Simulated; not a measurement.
# LaGe2 (I4_1/amd) in the unnamed code: convergence with k mesh

Aim: find how far k mesh must go before the results for LaGe2 settle, at PBEsol. This setting moves, with any that are tied to it; all else stays.

Program: the unnamed code. These are calculated values, not measurements. Logs are shortened: lines on timing, memory, paths and dates and some standing lists are left out, and cuts for length are marked.

## (1) Starting point

The structure is tetragonal, space group I4_1/amd (No. 141). The conventional cell has a = 4.321 Å, b = 4.321 Å, c = 15.681 Å, α = 90.00°, β = 90.00°, γ = 90.00°. La (site symmetry -4m2) is surrounded by 12 Ge at 3.32 to 3.41 Å. Ge (site symmetry 2mm) has 3 Ge at 2.54 to 2.58 Å as nearest neighbours.

The cell comes from a database or a generator and needn't be the stable form of this composition.

## (2) With k mesh 3 × 3 × 3

input.yaml reads:

```yaml
crystal:
  lattice:
    - [-2.160492, 2.160492, 7.840547]
    - [2.160492, -2.160492, 7.840547]
    - [2.160492, 2.160492, -7.840547]
  atoms:
    - { symbol: La, position: [0.5, 0.5, 0.0] }
    - { symbol: La, position: [0.25, 0.75, 0.5] }
    - { symbol: Ge, position: [0.917876, 0.917876, 0.0] }
    - { symbol: Ge, position: [0.832124, 0.332124, 0.5] }
    - { symbol: Ge, position: [0.082124, 0.082124, 0.0] }
    - { symbol: Ge, position: [0.667876, 0.167876, 0.5] }
hamiltonian:
  xc: pbesol
  pseudopotentials: { kind: paw, source: jth, xc_functional: pbe }
kpoints:
  mp_grid: { grid: [3, 3, 3] }
scf:
  occupations: { method: fermi_dirac, width: 0.1 }
output:
  forces: true
  stress: true
  eigenvalues: true
```

Potentials or basis: JTH PAW.

On the command line:

```console
$ dft run input.yaml --threads 2 --pin off --max-ram 5632MiB --backend cpu --events-out ev --progress --plain --runs-dir out
```

Wall time 8.3 s (2 threads of Arm Neoverse V2, shared host); peak memory 0.81 GiB.

Results:

```yaml
Free_energy: -29303.4613 eV
Pressure: -2.7 GPa
Largest_force: 0.333 eV/Å
Band_gap_on_the_k_mesh: none (metal or under the smearing width)
```

## (3) With k mesh 4 × 4 × 4

Edit input.yaml of step 2 so:

```diff
@@ -16,3 +16,3 @@
 kpoints:
-  mp_grid: { grid: [3, 3, 3] }
+  mp_grid: { grid: [4, 4, 4] }
 scf:
```

Potentials or basis: JTH PAW.

On the command line:

```console
$ dft run input.yaml --threads 2 --pin off --max-ram 5632MiB --backend cpu --events-out ev --progress --plain --runs-dir out
```

It took 18 s on 2 threads of Arm Neoverse V2, shared host; peak memory 0.93 GiB.

What came out:

- Free energy: -29303.3882 eV
- Pressure: -2.8 GPa
- Largest force: 0.101 eV/Å
- Band gap on the k mesh: none (metal or under the smearing width)

## (4) With k mesh 5 × 5 × 5

Edit input.yaml of step 3 so:

```diff
@@ -16,3 +16,3 @@
 kpoints:
-  mp_grid: { grid: [4, 4, 4] }
+  mp_grid: { grid: [5, 5, 5] }
 scf:
```

On the command line:

```console
$ dft run input.yaml --threads 2 --pin off --max-ram 5632MiB --backend cpu --events-out ev --progress --plain --runs-dir out
```

Wall time 22 s (2 threads of Arm Neoverse V2, shared host); peak memory 0.99 GiB.

Results:

```yaml
Free_energy: -29303.3367 eV
Pressure: -2.7 GPa
Largest_force: 0.018 eV/Å
Band_gap_on_the_k_mesh: none (metal or under the smearing width)
```

## (5) With k mesh 6 × 6 × 6

Edit input.yaml of step 4 so:

```diff
@@ -16,3 +16,3 @@
 kpoints:
-  mp_grid: { grid: [5, 5, 5] }
+  mp_grid: { grid: [6, 6, 6] }
 scf:
```

On the command line:

```console
$ dft run input.yaml --threads 2 --pin off --max-ram 5632MiB --backend cpu --events-out ev --progress --plain --runs-dir out
```

Run time: 36 s. Hardware: 2 threads of Arm Neoverse V2, shared host; peak memory 1.2 GiB.

Results:

```yaml
Free_energy: -29303.3294 eV
Pressure: -2.9 GPa
Largest_force: 0.005 eV/Å
Band_gap_on_the_k_mesh: none (metal or under the smearing width)
```

## (6) With k mesh 8 × 8 × 8

Edit input.yaml of step 5 so:

```diff
@@ -16,3 +16,3 @@
 kpoints:
-  mp_grid: { grid: [6, 6, 6] }
+  mp_grid: { grid: [8, 8, 8] }
 scf:
```

Potentials or basis: JTH PAW.

On the command line:

```console
$ dft run input.yaml --threads 2 --pin off --max-ram 5632MiB --backend cpu --events-out ev --progress --plain --runs-dir out
```

It took 69 s on 2 threads of Arm Neoverse V2, shared host; peak memory 1.6 GiB.

The run converged. Its results:

| Quantity | Value |
| --- | --- |
| Free energy | -29303.3307 eV |
| Pressure | -2.9 GPa |
| Largest force | 0.062 eV/Å |
| Band gap on the k mesh | none (metal or under the smearing width) |

## (7) With k mesh 10 × 10 × 10

Edit input.yaml of step 6 so:

```diff
@@ -16,3 +16,3 @@
 kpoints:
-  mp_grid: { grid: [8, 8, 8] }
+  mp_grid: { grid: [10, 10, 10] }
 scf:
```

On the command line:

```console
$ dft run input.yaml --threads 2 --pin off --max-ram 5632MiB --backend cpu --events-out ev --progress --plain --runs-dir out
```

Wall time 1.9 min (2 threads of Arm Neoverse V2, shared host); peak memory 2.3 GiB.

Results (log left out):

```
Free energy            : -29303.3269 eV
Pressure               : -2.8 GPa
Largest force          : 0.058 eV/Å
Band gap on the k mesh : none (metal or under the smearing width)
```

## (8) With k mesh 12 × 12 × 12

Edit input.yaml of step 7 so:

```diff
@@ -16,3 +16,3 @@
 kpoints:
-  mp_grid: { grid: [10, 10, 10] }
+  mp_grid: { grid: [12, 12, 12] }
 scf:
```

On the command line:

```console
$ dft run input.yaml --threads 2 --pin off --max-ram 5632MiB --backend cpu --events-out ev --progress --plain --runs-dir out
```

It took 3 min on 2 threads of Arm Neoverse V2, shared host; peak memory 3.2 GiB.

It converged, with:

| Property | Result |
| --- | --- |
| Free energy | -29303.3277 eV |
| Pressure | -2.8 GPa |
| Largest force | 0.054 eV/Å |
| Band gap on the k mesh | none (metal or under the smearing width) |

## (9) With k mesh 14 × 14 × 14

Edit input.yaml of step 8 so:

```diff
@@ -16,3 +16,3 @@
 kpoints:
-  mp_grid: { grid: [12, 12, 12] }
+  mp_grid: { grid: [14, 14, 14] }
 scf:
```

Potentials or basis: JTH PAW.

On the command line:

```console
$ dft run input.yaml --threads 2 --pin off --max-ram 5632MiB --backend cpu --events-out ev --progress --plain --runs-dir out
```

Log:

```text
Warning: the checks of this La dataset prove no rule for summing its radial tables, as where they were carried onto another mesh than they were made on, and Gregory's rule is taken, under which a leading mesh point left out moves its sums only by what lay on the interval it spanned. That does not make them correct, and they differ from Quantum ESPRESSO's on this file; a re-export a fraction of a mesh step off can move them. hamiltonian.pseudopotentials.radial_quadrature: simpson_from_first_knot sums it by `pw.x`'s rule; on a PAW file no value gives `pw.x`'s numbers. What more to know: hamiltonian.pseudopotentials.radial_quadrature, in the input reference
Warning: the checks of this Ge dataset prove no rule for summing its radial tables, as where they were carried onto another mesh than they were made on, and Gregory's rule is taken, under which a leading mesh point left out moves its sums only by what lay on the interval it spanned. That does not make them correct, and they differ from Quantum ESPRESSO's on this file; a re-export a fraction of a mesh step off can move them. hamiltonian.pseudopotentials.radial_quadrature: simpson_from_first_knot sums it by `pw.x`'s rule; on a PAW file no value gives `pw.x`'s numbers. What more to know: hamiltonian.pseudopotentials.radial_quadrature, in the input reference
Warning: RAYON_NUM_THREADS=2 ignored (pool sized by the plan → 2); use --threads N
basis.fft_grid_basis auto: the FFT boxes are laid along the combinations [[1, 0, 1], [0, 1, 1], [0, 0, 1]] of the cell's own vectors, 4.321, 4.321 and 8.415 Å long. The dense box has 48×48×96 points. Along the cell's own vectors, as sized, it would have 96×96×96, 4.00 times as many. Of the 16 symmetry operations that the crystal satisfies within crystal.symmetry.tolerance (time reversal apart; of a slab, those that keep its plane) the dense box along the cell's own vectors carries 16, and the one as laid loses 12 of those. basis.fft_grid_basis: typed keeps the cell's own vectors: state it where this run's energies or levels are differenced outside the engine with another run's, or held beside a run that keeps those vectors.
Engine: dft, aarch64-unknown-linux-gnu
Pseudopotentials: kind: paw
Pseudopotential: La, paw, valence charge 11, recommended cutoff 840 eV (normal), La.paw
Pseudopotential: Ge, paw, valence charge 14, recommended cutoff 1080 eV (normal), Ge.paw
Functional definition: PBEsol
  exchange = pbesol_x
  correlation = pbesol_c
Crystal: 6 atoms, lattice volume = 146.390 Å³
Basis set: ecut = 1080 eV, 11815 PW (Γ), FFT grids on a1+a3, a2+a3, a3, exchange–correlation on 96×96×192 points (8 copies of the dense FFT grid, shifted against one another)
Bands: 47, of which v1, the nominal top of the filled ones, is band 39 counted from 1 (38 counted from 0)
Symmetry: 16 space group operations
Space group: I41/amd (ITA 141), of the structure as read, at distance tolerance 5.3e-5 Å
k-points: 244 of 2744
Non-local potential: La, projectors of the file, l = 0: 2, l = 1: 2, l = 2: 2, l = 3: 2
Non-local potential: Ge, projectors of the file, l = 0: 2, l = 1: 2, l = 2: 2
PAW form: soft (Blöchl's): semilocal exchange-correlation on the pseudo side does not see the compensation charge
PAW frozen core: La, regenerated for the run's functional, and the local potential with it (the file was generated under x = pbe(κ = 0.804, μ = 0.2195149727645171), c = pbe(β = 0.06672455060314922))
PAW frozen core: Ge, regenerated for the run's functional, and the local potential with it (the file was generated under x = pbe(κ = 0.804, μ = 0.2195149727645171), c = pbe(β = 0.06672455060314922))
PAW one-centre angular grid: La, 590 points (default); XC on 64 Gauss nodes
PAW one-centre angular grid: Ge, 590 points (default); XC on 64 Gauss nodes
Initial density: superposition of atomic densities (chi_scale 0.1, normalization cell, long waves kept (reshape's long-wave potential 0.00 eV rms))
Initial wavefunctions: pseudopotential atomic-orbital guess
Functional: x = pbesol(κ = 0.804, μ = 0.12345679012345678), c = pbesol(β = 0.046)
SCF iter   1: F=—  HF=-29305.749904 eV  |F-HF|=—  |Δ(HF+E_count)|=         —  Δρ=5.92e-2  dr2=1.24e1  ethr=3.10e-3  ⟨swp⟩=6.2  Hψ=133814  notcnv=0
automatic band count: the SCF goes on with 55 bands, as 47 were too few: the levels above may hold too much charge
preconditioner: auto → Kerker (q_TF=auto, 2.457 Å⁻¹)  [metal: Δε(μ)=0.001 eV  Ē_g=16.558 eV  σ=0.100 eV  W_gap=0.00  n_scr=34 (ndim 8)  ℏωp=26.4 eV  f_vac=0.000  D(μ)=7.13/eV (n_scr^D=54)]
SCF iter   2: F=—  HF=-29303.813288 eV  |F-HF|=—  |Δ(HF+E_count)|=    1.94e0  Δρ=2.11e-2  dr2=7.98e-1  ethr=3.10e-3  ⟨swp⟩=4.3  Hψ=31857  notcnv=0  defer=2
SCF iter   3: F=—  HF=-29303.523433 eV  |F-HF|=—  |Δ(HF+E_count)|=   2.90e-1  Δρ=1.32e-2  dr2=3.54e-1  ethr=1.02e-3  ⟨swp⟩=4.3  Hψ=23446  notcnv=0  defer=1
SCF iter   4: F=—  HF=-29303.334413 eV  |F-HF|=—  |Δ(HF+E_count)|=   1.89e-1  Δρ=2.69e-3  dr2=1.23e-2  ethr=4.54e-4  ⟨swp⟩=4.8  Hψ=29793  notcnv=0  defer=1
SCF iter   5: F=—  HF=-29303.328870 eV  |F-HF|=—  |Δ(HF+E_count)|=   5.54e-3  Δρ=1.81e-3  dr2=5.19e-3  ethr=1.58e-5  ⟨swp⟩=2.2  Hψ=27411  notcnv=0
SCF iter   6: F=—  HF=-29303.327171 eV  |F-HF|=—  |Δ(HF+E_count)|=   1.70e-3  Δρ=1.81e-4  dr2=5.95e-5  ethr=6.65e-6  ⟨swp⟩=2.8  Hψ=27465  notcnv=0
SCF iter   7: F=—  HF=-29303.327247 eV  |F-HF|=—  |Δ(HF+E_count)|=   7.63e-5  Δρ=6.33e-5  dr2=7.98e-6  ethr=7.63e-8  ⟨swp⟩=2.6  Hψ=24095  notcnv=0
SCF iter   8: F=—  HF=-29303.327247 eV  |F-HF|=—  |Δ(HF+E_count)|=   6.76e-7  Δρ=1.72e-5  dr2=7.12e-7  ethr=1.02e-8  ⟨swp⟩=3.0  Hψ=27066  notcnv=0
SCF iter   9: F=-29303.327247 eV  HF=-29303.327247 eV  |F-HF|=7.21e-8  |Δ(HF+E_count)|=   1.17e-7  Δρ=5.66e-6  dr2=6.68e-8  ethr=1.28e-10  ⟨swp⟩=11.2  Hψ=69265  notcnv=0
SCF 1 converged in 9 iterations: F = -29303.327247 eV  dr2 = 6.68e-8
SCF converged after 9 iterations
Free energy (F): -29303.327247 eV
Harris-Foulkes:  -29303.327247 eV  (|F-HF|=7.21e-8)
Internal energy: -29303.244000 eV  (E = F + TS)
E sigma→0 (E₀):  -29303.285623 eV
Entropy (-TS):   -0.083246 eV (-13.874 meV/atom)
Fermi energy:    12.441211 eV
--- Per-component energies (eV) ---
  E_band       = -434.069189
  E_kinetic    = 1243.120351
  E_local      = -8008.096953  (includes V_loc(G=0)·N_el)
  E_nonlocal   = -1073.023645
  E_hartree    = 2631.755456
  E_xc         = -817.027782
  E_vxc        = -777.334338  (∫ρ·V_xc dr)
  E_paw        = -16256.816034  (= ΣΔE_a)
  E_vpaw       = 2917.759638  (= ΣTr[D̂ρ^β])
  E_aug_tail   = 0.000648  (compensation charges beyond the density's cutoff)
  E_ewald      = -7027.153108
  E_core_change = 3.997067  (= ΣΔE_core)
  E_smearing   = -0.083246  (= −TS)
  E_closure    = 0.000000  (closes the sum)
  Σ components = -29303.327247   (vs F -29303.327247, Δ=0.00e0)
--- Forces (eV/Å), atoms counted from 1 ---
  atom   1  La     0.00000000    -0.00000000     0.00000000
  atom   2  La     0.00000000    -0.00000000     0.00000000
  atom   3  Ge     0.00000000     0.00000000     0.05642885
  atom   4  Ge     0.00000000    -0.00000000    -0.05642885
  atom   5  Ge    -0.00000000     0.00000000    -0.05642885
  atom   6  Ge    -0.00000000     0.00000000     0.05642885
  max |Σ_I F_I| component: 1.91e-17 eV/Å
--- Stress (GPa, compression-positive) ---
       -2.792215       0.000000       0.000000
        0.000000      -2.792215       0.000000
       -0.000000      -0.000000      -2.899122
  P = ⅓ Tr σ = -2.8279 GPa (-28.279 kbar)
--- Band table (eV; the first three rows and the last of 244) ---
  k-point 0: bands = ["-20.4157", "-20.3992", "-12.1240", "-12.1160", "-12.1160", "-12.0479", "-12.0121", "-11.9928", "-11.9894", "-11.9890", "-11.9807", "-11.9761", "-11.9761", "-11.9277", "-11.9277", "-11.9052", "-11.9052", "-11.8958", "-11.8880", "-11.8752", "-11.8682", "-11.8558", "-4.3601", "-4.0228", "-4.0228", "-4.0201", "-4.0201", "-4.0116", "1.0245", "2.9823", "4.0607", "8.8400", "9.6098", "9.7139", "9.7139", "10.7051", "10.7051", "11.7843", "11.8503", "11.9321", "13.4227", "13.6709", "13.6709", "13.8130", "13.8130", "14.2440", "14.3398", "14.3776", "14.3877", "14.4612", "14.4612", "14.5180", "14.5180", "14.5754", "14.6228"]
  k-point 1: bands = ["-20.4141", "-20.3981", "-12.1315", "-12.1170", "-12.1067", "-12.0508", "-12.0175", "-11.9970", "-11.9890", "-11.9863", "-11.9807", "-11.9737", "-11.9727", "-11.9269", "-11.9268", "-11.9050", "-11.9049", "-11.8947", "-11.8878", "-11.8752", "-11.8679", "-11.8560", "-4.3483", "-4.0449", "-4.0423", "-4.0388", "-4.0319", "-4.0041", "1.1162", "2.9950", "4.1094", "8.3816", "9.2966", "9.6310", "10.2262", "10.4460", "10.7023", "11.8184", "12.0464", "12.2605", "13.3062", "13.3206", "13.6799", "13.8345", "13.8651", "14.2218", "14.3428", "14.3731", "14.3732", "14.4366", "14.4605", "14.5155", "14.5266", "14.5299", "14.6042"]
  k-point 2: bands = ["-20.4098", "-20.3952", "-12.1395", "-12.1193", "-12.0933", "-12.0594", "-12.0301", "-12.0038", "-11.9888", "-11.9818", "-11.9762", "-11.9700", "-11.9684", "-11.9250", "-11.9244", "-11.9048", "-11.9038", "-11.8912", "-11.8874", "-11.8751", "-11.8673", "-11.8568", "-4.3154", "-4.1064", "-4.0802", "-4.0799", "-4.0645", "-3.9999", "1.3634", "3.0437", "4.1913", "7.7333", "8.6471", "9.5725", "9.9936", "10.6889", "10.8650", "12.1115", "12.1569", "12.3801", "12.7929", "13.3592", "13.5133", "13.9802", "14.1026", "14.1927", "14.3469", "14.3601", "14.3685", "14.3818", "14.4493", "14.4735", "14.5136", "14.5560", "14.5623"]
  k-point 243: bands = ["-20.4075", "-20.4075", "-12.1165", "-12.1165", "-12.0959", "-12.0959", "-12.0084", "-12.0084", "-11.9850", "-11.9850", "-11.9612", "-11.9612", "-11.9515", "-11.9515", "-11.9218", "-11.9218", "-11.8957", "-11.8957", "-11.8917", "-11.8917", "-11.8567", "-11.8567", "-4.1943", "-4.1943", "-4.0519", "-4.0519", "-3.9908", "-3.9908", "1.6943", "1.6943", "6.1193", "6.1193", "9.7423", "9.7423", "10.6629", "10.6629", "10.8126", "10.8126", "13.1676", "13.1676", "13.2288", "13.2288", "13.9562", "13.9562", "14.2064", "14.2064", "14.2842", "14.2842", "14.4500", "14.4500", "14.4872", "14.4872", "14.6272", "14.6272", "14.9071"]
```

Wall time 4.5 min (2 threads of Arm Neoverse V2, shared host); peak memory 4.4 GiB.

Results:

| Item | Value |
| --- | --- |
| Free energy | -29303.3272 eV |
| Pressure | -2.8 GPa |
| Largest force | 0.056 eV/Å |
| Band gap on the k mesh | none (metal or under the smearing width) |

## (10) Result

| k mesh | energy less the tightest run, at zero smearing (meV/atom) | pressure (GPa) | largest force (eV/Å) | SCF cycles | CPU time (s) | peak memory (GiB) |
| --- | --- | --- | --- | --- | --- | --- |
| 3 × 3 × 3 | -22.02 | -2.69 | 0.333 | 9 | 16 | 0.81 |
| 4 × 4 × 4 | -10.85 | -2.75 | 0.101 | 9 | 36 | 0.93 |
| 5 × 5 × 5 | -1.35 | -2.72 | 0.018 | 9 | 43 | 0.99 |
| 6 × 6 × 6 | -0.48 | -2.94 | 0.005 | 9 | 71 | 1.2 |
| 8 × 8 × 8 | -1.06 | -2.86 | 0.062 | 9 | 140 | 1.6 |
| 10 × 10 × 10 | 0.14 | -2.83 | 0.058 | 9 | 220 | 2.3 |
| 12 × 12 × 12 | -0.13 | -2.82 | 0.054 | 9 | 360 | 3.2 |
| 14 × 14 × 14 | 0.00 | -2.83 | 0.056 | 9 | 540 | 4.4 |

Against the tightest run, the energy stays within 1 meV/atom from 10 × 10 × 10 on; the pressure stays within 0.1 GPa from 8 × 8 × 8 on; the largest force stays within 0.005 eV/Å from 10 × 10 × 10 on. Meshes of other sizes hit other points, so gaps and Fermi surfaces needn't settle smoothly. The tightest run that finished is the yardstick and may itself not be fully converged.
